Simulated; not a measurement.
**AlCuS2: starts and ends of a spin-polarised SCF**

How much does the result for AlCuS2 depend on the starting moments? The same cell is run from several starts. The cell (8 atoms) is AlCuS2 in its deposited structure (space group I-42d). Source: COD entry 1542201.

Method: DFT PBE, PAW, plane waves, scalar-relativistic.

**1. The starting structure**

The structure is tetragonal, space group I-42d (No. 122). The conventional cell has a = 5.312 Å, b = 5.312 Å, c = 10.420 Å, α = 90.00°, β = 90.00°, γ = 90.00°. S (site symmetry 2) is surrounded by 2 Al at 2.23 Å and 2 Cu at 2.35 Å. Al (site symmetry -4) is surrounded by 4 S at 2.23 Å. Cu (site symmetry -4) has 4 S at 2.35 Å as nearest neighbours.

As a file:

```xyz
8
Lattice="-2.6560 2.6560 5.2100 2.6560 -2.6560 5.2100 2.6560 2.6560 -5.2100" Properties=species:S:1:pos:R:3 pbc="T T T"
S     1.4342    1.3280    1.3025
S     1.3280    3.8778   -1.3025
S     1.2218    1.3280    6.5125
S     1.3280   -1.2218    3.9075
Al    0.0000    0.0000    5.2100
Al    2.6560    0.0000    2.6050
Cu    0.0000    0.0000    0.0000
Cu    0.0000    2.6560    2.6050
```

In tables a label like Cu8 counts atoms in the order of input.yaml; a structure file may count by element.

The first starts: parallel moments, plain SCF; opposed moments +-, plain SCF; no spin polarisation; spin on, no moments given (the program may seed its own), plain SCF. Further starts follow from what these give.

A plain SCF has the search for lower states switched off and ends at the first converged state. 

Moments by site are taken inside atomic spheres; the rest lies between them.

**2. Parallel moments, plain SCF**

input.yaml reads:

```yaml
crystal:
  lattice:
    - [-2.656, 2.656, 5.21]
    - [2.656, -2.656, 5.21]
    - [2.656, 2.656, -5.21]
  atoms:
    - { symbol: S, position: [0.375, 0.395, 0.52] }
    - { symbol: S, position: [0.605, 0.125, 0.98] }
    - { symbol: S, position: [0.875, 0.855, 0.48] }
    - { symbol: S, position: [0.145, 0.625, 0.02] }
    - { symbol: Al, position: [0.5, 0.5, 0.0] }
    - { symbol: Al, position: [0.25, 0.75, 0.5] }
    - { symbol: Cu, position: [0.0, 0.0, 0.0], spin: 1.0 }
    - { symbol: Cu, position: [0.75, 0.25, 0.5], spin: 1.0 }
magnetization:
  spin_polarized: true
hamiltonian:
  xc: pbe
  pseudopotentials: { kind: paw }
basis:
  ecutwfc: 420
kpoints:
  mp_grid: { grid: [4, 4, 5] }
scf:
  occupations: { method: fermi_dirac, width: 0.1 }
  lower_state_search: "off"
output:
  forces: true
  stress: true
```

Standard output (excerpt; [...] marks lines left out):

```text
Warning: crystal.symmetry: narrowed to the stabiliser of the k-point mesh — unitary ops 8 → 2; excluded 6 operations that carry a point of the 4×4×5 mesh (shift [0, 0, 0]) off the mesh (the run samples exactly the mesh kpoints.mp_grid names, as under crystal.symmetry.detect: false, and [...]
Pseudopotentials: kind: paw
Pseudopotential: S, paw, valence charge 6, recommended cutoff 420 eV (normal), S.paw
Pseudopotential: Al, paw, valence charge 3, recommended cutoff 420 eV (normal), Al.paw
Pseudopotential: Cu, paw, valence charge 19, recommended cutoff 420 eV (normal), Cu.paw
Functional definition: PBE
[...]
Crystal: 8 atoms, lattice volume = 147.012 Å³
Basis set: ecut = 420 eV, 2897 PW (Γ), exchange–correlation on 90×90×90 points (8 copies of the dense FFT grid, shifted against one another)
Bands: 43, of which v1, the nominal top of the filled ones, is band 34 counted from 1 (33 counted from 0)
Symmetry: 2 space group operations
k-points: 27 of 80 (time reversal used)
[...]
Starting moments: Σ|m| = 2 μB on 2 of 8 sites
[...]
SCF iter   1: F=—  HF=-17939.978658 eV  |F-HF|=—  |Δ(HF+E_count)|=         —  Δρ=5.44e-2 (↑5.35e-2 ↓5.44e-2)  dr2=2.15e0  dr2_m=3.46e0  M=0.000 μB ∫|m|=0.380 μB  β_m=0.30  ethr=3.10e-3  ⟨swp⟩=7.3  Hψ=10007  notcnv=0
[...]
spin=Collinear: Resta preconditioning applied to the charge; magnetization (m = ρ↑ − ρ↓) channel mixes plain (no charge-response kernel on spin).
[...]
spin-set hold released at iteration 7 (site moments contracting): the magnetisation degrees of freedom join the quasi-Newton model from the next iteration; the mixer history was flushed
[...]
SCF iter  15: F=-17939.978030 eV  HF=-17939.978030 eV  |F-HF|=7.28e-12  |Δ(HF+E_count)|=   2.24e-9  Δρ=3.24e-7 (↑3.24e-7 ↓2.26e-7)  dr2=3.75e-10  dr2_m=4.38e-12  M=0.000 μB ∫|m|=0.000 μB  ethr=5.82e-12  ⟨swp⟩=1.0  Hψ=6091  notcnv=0
WARN: the starting moments were not kept: the SCF closed with an absolute magnetisation of 1.8e-6 μB, where they sum to 2 μB in size (2 sites). That is at most 0.1 of that sum. Measured as dr2_m measures the in/out step, that magnetisation stands 5.5e-13 eV from none, at or under the [...]
SCF converged after 15 iterations
Magnetization: 0.0000 μB (34.0000 up, 34.0000 down)
Absolute magnetization: 0.0000 μB (∫|ρ↑−ρ↓|, with the PAW one-centre terms)
Spin contamination: 0.0000 ħ² per cell (⟨S²⟩ above its minimum at these occupations)
[...]
Free energy (F): -17939.978030 eV
[...]
E sigma→0 (E₀):  -17939.978024 eV
Entropy (-TS):   -0.000012 eV (-0.002 meV/atom)
Fermi energy:    8.388170 eV
[...]
--- Forces (eV/Å), atoms counted from 1 ---
  atom   1  S     -0.89542226     0.00017741     0.00000804
  atom   2  S     -0.00013037     0.89531367    -0.00006640
  atom   3  S      0.89531367    -0.00013037    -0.00006640
  atom   4  S      0.00017741    -0.89542226     0.00000804
  atom   5  Al     0.00004277     0.00007191    -0.00001858
  atom   6  Al     0.00007191     0.00004277    -0.00001858
  atom   7  Cu    -0.00003164    -0.00002148     0.00007693
  atom   8  Cu    -0.00002148    -0.00003164     0.00007693
[...]
--- Stress (GPa, compression-positive) ---
        3.036539      -0.000856      -0.000821
       -0.000856       3.036539      -0.000821
       -0.000821      -0.000821       3.160427
  P = ⅓ Tr σ = 3.0778 GPa (30.778 kbar)
```

It took 26 s on 2 threads of an Arm CPU, shared host; peak memory 0.57 GiB.

The state reached is non-magnetic, a gap of 1.97 eV on the k-mesh.

**3. Opposed moments +-, plain SCF**

input.yaml, as its differences from that of step 2:

```diff
@@ -13,3 +13,3 @@
     - { symbol: Cu, position: [0.0, 0.0, 0.0], spin: 1.0 }
-    - { symbol: Cu, position: [0.75, 0.25, 0.5], spin: 1.0 }
+    - { symbol: Cu, position: [0.75, 0.25, 0.5], spin: -1.0 }
 magnetization:
```

Standard output (excerpt; [...] marks lines left out):

```text
Warning: crystal.symmetry: narrowed to the stabiliser of the k-point mesh — unitary ops 4 → 1; excluded 3 operations that carry a point of the 4×4×5 mesh (shift [0, 0, 0]) off the mesh (the run samples exactly the mesh kpoints.mp_grid names, as under crystal.symmetry.detect: false, and [...]
[... 13 lines as in an earlier run ...]
Symmetry: 1 space group operations
k-points: 42 of 80 (time reversal used)
[... 8 lines as in an earlier run ...]
Starting moments: Σ|m| = 2 μB on 2 of 8 sites
[... 2 lines as in an earlier run ...]
SCF iter   1: F=—  HF=-17939.983568 eV  |F-HF|=—  |Δ(HF+E_count)|=         —  Δρ=5.35e-2 (↑5.35e-2 ↓5.35e-2)  dr2=2.15e0  dr2_m=3.40e0  M=-0.000 μB ∫|m|=0.296 μB  β_m=0.30  ethr=3.10e-3  ⟨swp⟩=7.2  Hψ=15589  notcnv=0
[...]
[... 1 line as in an earlier run ...]
[...]
spin-set hold released at iteration 7 (site moments contracting): the magnetisation degrees of freedom join the quasi-Newton model from the next iteration; the mixer history was flushed
[...]
SCF iter  16: F=-17939.978030 eV  HF=-17939.978030 eV  |F-HF|=9.46e-11  |Δ(HF+E_count)|=   2.58e-9  Δρ=3.24e-7 (↑3.24e-7 ↓3.15e-7)  dr2=5.29e-10  dr2_m=2.54e-12  M=-0.000 μB ∫|m|=0.000 μB  ethr=1.21e-11  ⟨swp⟩=1.1  Hψ=9166  notcnv=0
WARN: the starting moments were not kept: the SCF closed with an absolute magnetisation of 3.6e-6 μB, where they sum to 2 μB in size (2 sites). That is at most 0.1 of that sum. Measured as dr2_m measures the in/out step, that magnetisation stands 7.5e-13 eV from none, at or under the [...]
SCF converged after 16 iterations
Magnetization: -0.0000 μB (34.0000 up, 34.0000 down)
Absolute magnetization: 0.0000 μB (∫|ρ↑−ρ↓|, with the PAW one-centre terms)
Spin contamination: 0.0000 ħ² per cell (⟨S²⟩ above its minimum at these occupations)
[...]
Free energy (F): -17939.978030 eV
[...]
E sigma→0 (E₀):  -17939.978024 eV
Entropy (-TS):   -0.000012 eV (-0.002 meV/atom)
Fermi energy:    8.388169 eV
[... 30 lines left out: energy terms, forces, stress ...]
```

It took 42 s on 2 threads of an Arm CPU, shared host; peak memory 0.67 GiB.

The run ends in the same state as step 2 (non-magnetic); it took 16 iterations.

**4. No spin polarisation**

input.yaml, as its differences from that of step 3:

```diff
@@ -12,6 +12,4 @@
     - { symbol: Al, position: [0.25, 0.75, 0.5] }
-    - { symbol: Cu, position: [0.0, 0.0, 0.0], spin: 1.0 }
-    - { symbol: Cu, position: [0.75, 0.25, 0.5], spin: -1.0 }
-magnetization:
-  spin_polarized: true
+    - { symbol: Cu, position: [0.0, 0.0, 0.0] }
+    - { symbol: Cu, position: [0.75, 0.25, 0.5] }
 hamiltonian:
```

Standard output (excerpt; [...] marks lines left out):

```text
[... 13 lines as in an earlier run ...]
Bands: 42, of which v1, the nominal top of the filled ones, is band 34 counted from 1 (33 counted from 0)
[... 9 lines as in an earlier run ...]
[...]
[... 2 lines as in an earlier run ...]
SCF iter   1: F=—  HF=-17939.979337 eV  |F-HF|=—  |Δ(HF+E_count)|=         —  Δρ=8.41e-4  dr2=7.68e-4  ethr=1.77e-3  ⟨swp⟩=7.4  Hψ=5031  notcnv=0
[...]
SCF iter   7: F=-17939.978030 eV  HF=-17939.978030 eV  |F-HF|=8.26e-9  |Δ(HF+E_count)|=   9.28e-9  Δρ=4.74e-6  dr2=4.53e-8  ethr=1.47e-10  ⟨swp⟩=3.0  Hψ=4378  notcnv=0
[...]
SCF converged after 7 iterations
Free energy (F): -17939.978030 eV
[...]
E sigma→0 (E₀):  -17939.978024 eV
Entropy (-TS):   -0.000012 eV (-0.002 meV/atom)
Fermi energy:    8.388140 eV
[... 30 lines left out: energy terms, forces, stress ...]
```

Wall time 7.2 s (2 threads of an Arm CPU, shared host); peak memory 0.45 GiB.

This is the state of step 2 again (non-magnetic), after 7 iterations.

**5. Spin on, no moments given (the program may seed its own), plain SCF**

input.yaml, as its differences from that of step 4:

```diff
@@ -27 +27,3 @@
   stress: true
+magnetization:
+  spin_polarized: true
```

Standard output (excerpt; [...] marks lines left out):

```text
[... 1 line as in an earlier run ...]
band count auto-derived: 43 (N_el = 68.0; filled up to band 34; 42 by the electrons, moments and atoms)
[... 25 lines as in an earlier run ...]
SCF iter   1: F=—  HF=-17940.396174 eV  |F-HF|=—  |Δ(HF+E_count)|=         —  Δρ=2.00e-2 (↑2.00e-2 ↓2.00e-2)  dr2=2.38e0  dr2_m=0.00e0  M=0.000 μB ∫|m|=0.000 μB  β_m=0.30  ethr=3.10e-3  ⟨swp⟩=7.3  Hψ=5027  notcnv=0
[...]
[... 1 line as in an earlier run ...]
[...]
SCF iter  12: F=-17939.978030 eV  HF=-17939.978030 eV  |F-HF|=1.87e-9  |Δ(HF+E_count)|=   8.05e-7  Δρ=3.05e-6 (↑3.05e-6 ↓3.05e-6)  dr2=6.35e-8  dr2_m=0.00e0  M=0.000 μB ∫|m|=0.000 μB  ethr=1.47e-10  ⟨swp⟩=3.0  Hψ=4437  notcnv=0
[...]
SCF converged after 12 iterations
Magnetization: 0.0000 μB (34.0000 up, 34.0000 down)
Absolute magnetization: 0.0000 μB (∫|ρ↑−ρ↓|)
Spin contamination: 0.0000 ħ² per cell (⟨S²⟩ above its minimum at these occupations)
Per-site moments (μB) at R_I (Å): [(0.0, 0.918012957521604), (0.0, 0.918012957521604), (0.0, 0.9180129575216038), (0.0, 0.918012957521604), (0.0, 0.918012957521604), (0.0, 0.9180129575216038), (0.0, 0.9689039885239209), (0.0, 0.9689039885239211)]
Free energy (F): -17939.978030 eV
[...]
E sigma→0 (E₀):  -17939.978024 eV
Entropy (-TS):   -0.000012 eV (-0.002 meV/atom)
Fermi energy:    8.388080 eV
[... 30 lines left out: energy terms, forces, stress ...]
```

It took 12 s on 2 threads of an Arm CPU, shared host; peak memory 0.53 GiB.

The run ends in the same state as step 2 (non-magnetic); it took 12 iterations.

**6. Parallel moments scaled by 0.03, plain SCF**

input.yaml, as its differences from that of step 5:

```diff
@@ -12,4 +12,6 @@
     - { symbol: Al, position: [0.25, 0.75, 0.5] }
-    - { symbol: Cu, position: [0.0, 0.0, 0.0] }
-    - { symbol: Cu, position: [0.75, 0.25, 0.5] }
+    - { symbol: Cu, position: [0.0, 0.0, 0.0], spin: 0.03 }
+    - { symbol: Cu, position: [0.75, 0.25, 0.5], spin: 0.03 }
+magnetization:
+  spin_polarized: true
 hamiltonian:
@@ -27,3 +29 @@
   stress: true
-magnetization:
-  spin_polarized: true
```

Standard output (excerpt; [...] marks lines left out):

```text
[... 24 lines as in an earlier run ...]
Starting moments: Σ|m| = 0.06 μB on 2 of 8 sites
[... 2 lines as in an earlier run ...]
SCF iter   1: F=—  HF=-17940.399160 eV  |F-HF|=—  |Δ(HF+E_count)|=         —  Δρ=1.87e-2 (↑1.85e-2 ↓1.87e-2)  dr2=2.15e0  dr2_m=3.12e-3  M=0.000 μB ∫|m|=0.011 μB  β_m=0.30  ethr=3.10e-3  ⟨swp⟩=7.3  Hψ=10026  notcnv=0
[...]
[... 1 line as in an earlier run ...]
[...]
spin-set hold released at iteration 7 (site moments contracting): the magnetisation degrees of freedom join the quasi-Newton model from the next iteration; the mixer history was flushed
[...]
SCF iter  13: F=-17939.978030 eV  HF=-17939.978030 eV  |F-HF|=8.40e-10  |Δ(HF+E_count)|=   1.16e-7  Δρ=1.21e-6 (↑1.16e-6 ↓1.21e-6)  dr2=9.76e-9  dr2_m=3.70e-12  M=-0.000 μB ∫|m|=0.000 μB  ethr=1.47e-10  ⟨swp⟩=3.0  Hψ=5779  notcnv=0
WARN: the starting moments were not kept: the SCF closed with an absolute magnetisation of 3.1e-6 μB, where they sum to 0.06 μB in size (2 sites). That is at most 0.1 of that sum. Measured as dr2_m measures the in/out step, that magnetisation stands 9.8e-13 eV from none, at or under the [...]
SCF converged after 13 iterations
Magnetization: -0.0000 μB (34.0000 up, 34.0000 down)
Absolute magnetization: 0.0000 μB (∫|ρ↑−ρ↓|, with the PAW one-centre terms)
Spin contamination: 0.0000 ħ² per cell (⟨S²⟩ above its minimum at these occupations)
[...]
Free energy (F): -17939.978030 eV
[...]
E sigma→0 (E₀):  -17939.978024 eV
Entropy (-TS):   -0.000012 eV (-0.002 meV/atom)
Fermi energy:    8.388124 eV
[... 30 lines left out: energy terms, forces, stress ...]
```

Wall time 20 s (2 threads of an Arm CPU, shared host); peak memory 0.56 GiB.

This is the state of step 2 again (non-magnetic), after 13 iterations.

**7. Moments +- scaled by 0.5, plain SCF**

input.yaml, as its differences from that of step 6:

```diff
@@ -12,4 +12,4 @@
     - { symbol: Al, position: [0.25, 0.75, 0.5] }
-    - { symbol: Cu, position: [0.0, 0.0, 0.0], spin: 0.03 }
-    - { symbol: Cu, position: [0.75, 0.25, 0.5], spin: 0.03 }
+    - { symbol: Cu, position: [0.0, 0.0, 0.0], spin: 0.5 }
+    - { symbol: Cu, position: [0.75, 0.25, 0.5], spin: -0.5 }
 magnetization:
```

Standard output (excerpt; [...] marks lines left out):

```text
[... 24 lines as in an earlier run ...]
Starting moments: Σ|m| = 1 μB on 2 of 8 sites
[... 2 lines as in an earlier run ...]
SCF iter   1: F=—  HF=-17940.295525 eV  |F-HF|=—  |Δ(HF+E_count)|=         —  Δρ=3.12e-2 (↑3.12e-2 ↓3.12e-2)  dr2=2.15e0  dr2_m=8.51e-1  M=0.000 μB ∫|m|=0.147 μB  β_m=0.30  ethr=3.10e-3  ⟨swp⟩=7.2  Hψ=15598  notcnv=0
[...]
[... 1 line as in an earlier run ...]
[...]
spin-set hold released at iteration 7 (site moments contracting): the magnetisation degrees of freedom join the quasi-Newton model from the next iteration; the mixer history was flushed
[...]
SCF iter  15: F=-17939.978030 eV  HF=-17939.978030 eV  |F-HF|=3.99e-9  |Δ(HF+E_count)|=   9.05e-9  Δρ=1.54e-6 (↑1.54e-6 ↓1.52e-6)  dr2=9.58e-9  dr2_m=1.55e-11  M=0.000 μB ∫|m|=0.000 μB  ethr=1.10e-10  ⟨swp⟩=2.0  Hψ=10225  notcnv=0
WARN: the starting moments were not kept: the SCF closed with an absolute magnetisation of 6.1e-6 μB, where they sum to 1 μB in size (2 sites). That is at most 0.1 of that sum. Measured as dr2_m measures the in/out step, that magnetisation stands 1.5e-12 eV from none, at or under the [...]
SCF converged after 15 iterations
an eigenvalue changed by more than its tolerance at an iteration that met the thresholds in force, so the SCF went on 1 time: the last check found none over its tolerance
Magnetization: 0.0000 μB (34.0000 up, 34.0000 down)
Absolute magnetization: 0.0000 μB (∫|ρ↑−ρ↓|, with the PAW one-centre terms)
Spin contamination: 0.0000 ħ² per cell (⟨S²⟩ above its minimum at these occupations)
[...]
Free energy (F): -17939.978030 eV
[...]
E sigma→0 (E₀):  -17939.978024 eV
Entropy (-TS):   -0.000012 eV (-0.002 meV/atom)
Fermi energy:    8.388156 eV
[... 30 lines left out: energy terms, forces, stress ...]
```

It took 41 s on 2 threads of an Arm CPU, shared host; peak memory 0.67 GiB.

Nothing new: the 15 iterations lead to the state found in step 2 (non-magnetic).

**8. A moment on one site alone, plain SCF**

input.yaml, as its differences from that of step 7:

```diff
@@ -12,4 +12,4 @@
     - { symbol: Al, position: [0.25, 0.75, 0.5] }
-    - { symbol: Cu, position: [0.0, 0.0, 0.0], spin: 0.5 }
-    - { symbol: Cu, position: [0.75, 0.25, 0.5], spin: -0.5 }
+    - { symbol: Cu, position: [0.0, 0.0, 0.0], spin: 1.0 }
+    - { symbol: Cu, position: [0.75, 0.25, 0.5] }
 magnetization:
```

Standard output (excerpt; [...] marks lines left out):

```text
[... 24 lines as in an earlier run ...]
Starting moments: Σ|m| = 1 μB on 1 of 8 sites
[... 2 lines as in an earlier run ...]
SCF iter   1: F=—  HF=-17940.190321 eV  |F-HF|=—  |Δ(HF+E_count)|=         —  Δρ=4.05e-2 (↑3.99e-2 ↓4.05e-2)  dr2=2.15e0  dr2_m=1.71e0  M=0.000 μB ∫|m|=0.197 μB  β_m=0.30  ethr=3.10e-3  ⟨swp⟩=7.2  Hψ=15506  notcnv=0
[...]
[... 1 line as in an earlier run ...]
[...]
spin-set hold released at iteration 7 (site moments contracting): the magnetisation degrees of freedom join the quasi-Newton model from the next iteration; the mixer history was flushed
[...]
SCF iter  16: F=-17939.978030 eV  HF=-17939.978030 eV  |F-HF|=4.73e-11  |Δ(HF+E_count)|=   5.36e-9  Δρ=4.87e-7 (↑2.27e-7 ↓4.87e-7)  dr2=5.55e-10  dr2_m=5.38e-11  M=0.000 μB ∫|m|=0.000 μB  ethr=5.64e-12  ⟨swp⟩=1.0  Hψ=9551  notcnv=0
WARN: the starting moments were not kept: the SCF closed with an absolute magnetisation of 7.6e-6 μB, where they sum to 1 μB in size (1 site). That is at most 0.1 of that sum. Measured as dr2_m measures the in/out step, that magnetisation stands 1.3e-11 eV from none, at or under the [...]
SCF converged after 16 iterations
Magnetization: 0.0000 μB (34.0000 up, 34.0000 down)
Absolute magnetization: 0.0000 μB (∫|ρ↑−ρ↓|, with the PAW one-centre terms)
Spin contamination: 0.0000 ħ² per cell (⟨S²⟩ above its minimum at these occupations)
[...]
Free energy (F): -17939.978030 eV
[...]
E sigma→0 (E₀):  -17939.978024 eV
Entropy (-TS):   -0.000012 eV (-0.002 meV/atom)
Fermi energy:    8.388171 eV
[... 30 lines left out: energy terms, forces, stress ...]
```

Wall time 40 s (2 threads of an Arm CPU, shared host); peak memory 0.67 GiB.

Nothing new: the 16 iterations lead to the state found in step 2 (non-magnetic).

**9. The runs side by side**

```csv
step,iterations,state,moments of Cu7 Cu8 (μB),total (μB),gap (eV),pressure (GPa),above lowest (meV/atom)
2,15,1,0.00 0.00,0.00,1.97,3.1,0.0
3,16,1,0.00 0.00,0.00,1.97,3.1,0.0
4,7,1,0.00 0.00,0.00,1.97,3.1,0.0
5,12,1,0.00 0.00,0.00,1.97,3.1,0.0
6,13,1,0.00 0.00,0.00,1.97,3.1,0.0
7,15,1,0.00 0.00,0.00,1.97,3.1,0.0
8,16,1,0.00 0.00,0.00,1.97,3.1,0.0
```

States are numbered from the lowest. Starts by step: 2 parallel moments, plain SCF; 3 opposed moments +-, plain SCF; 4 no spin polarisation; 5 spin on, no moments given (the program may seed its own), plain SCF; 6 parallel moments scaled by 0.03, plain SCF; 7 moments +- scaled by 0.5, plain SCF; 8 a moment on one site alone, plain SCF.

The 7 runs of this session took 3.1 min in all, from 7.2 s to 42 s each.

Decimal logarithm of the largest residual (eV) by iteration, counted through all cycles of a run:

| iteration | step 2 | step 3 | step 4 | step 5 | step 6 | step 7 | step 8 |
| --- | --- | --- | --- | --- | --- | --- | --- |
| 1 | 0.5 | 0.5 | -3.1 | 0.4 | 0.3 | 0.3 | 0.3 |
| 2 | 0.3 | 0.3 | -3.7 | 0.0 | 0.1 | 0.1 | 0.1 |
| 3 | 0.0 | 0.0 | -3.6 | -0.6 | -1.2 | -0.6 | -0.3 |
| 4 | -0.3 | -0.3 | -3.9 | -0.4 | -1.5 | -0.9 | -0.6 |
| 5 | -0.5 | -0.5 | -4.5 | -0.5 | -2.6 | -1.1 | -0.8 |
| 6 | -0.8 | -0.8 | -6.3 | -0.7 | -2.7 | -1.4 | -1.1 |
| 8 | -1.3 | -1.3 | - | -2.6 | -4.2 | -1.9 | -1.6 |
| 9 | -4.2 | -3.8 | - | -3.5 | -4.1 | -3.6 | -2.2 |
| 11 | -4.6 | -5.3 | - | -5.4 | -6.2 | -4.9 | -5.2 |
| 12 | -6.8 | -6.0 | - | -7.2 | -6.8 | -6.7 | -5.8 |
| 13 | -7.8 | -6.9 | - | - | -8.0 | -6.9 | -5.8 |
| 15 | -9.4 | -8.1 | - | - | - | -8.0 | -8.4 |
| 16 | - | -9.3 | - | - | - | - | -9.3 |

**10. Outcome**

| quantity | value |
| --- | --- |
| distinct states | 1 from 7 converged runs |
| lowest state from plain starts | non-magnetic |
| total moment | 0.00 μB per cell |
| gap on the k-mesh | 1.97 eV |
| pressure | 3.1 GPa |
| largest force | 0.895 eV/Å |

In words: Distinct end states: 1, from 7 converged runs. Spin polarisation gains nothing here: every starting moment dies out. A lower state than any found can't be excluded. The mesh has less symmetry than the lattice, which lowers the symmetry of the run.
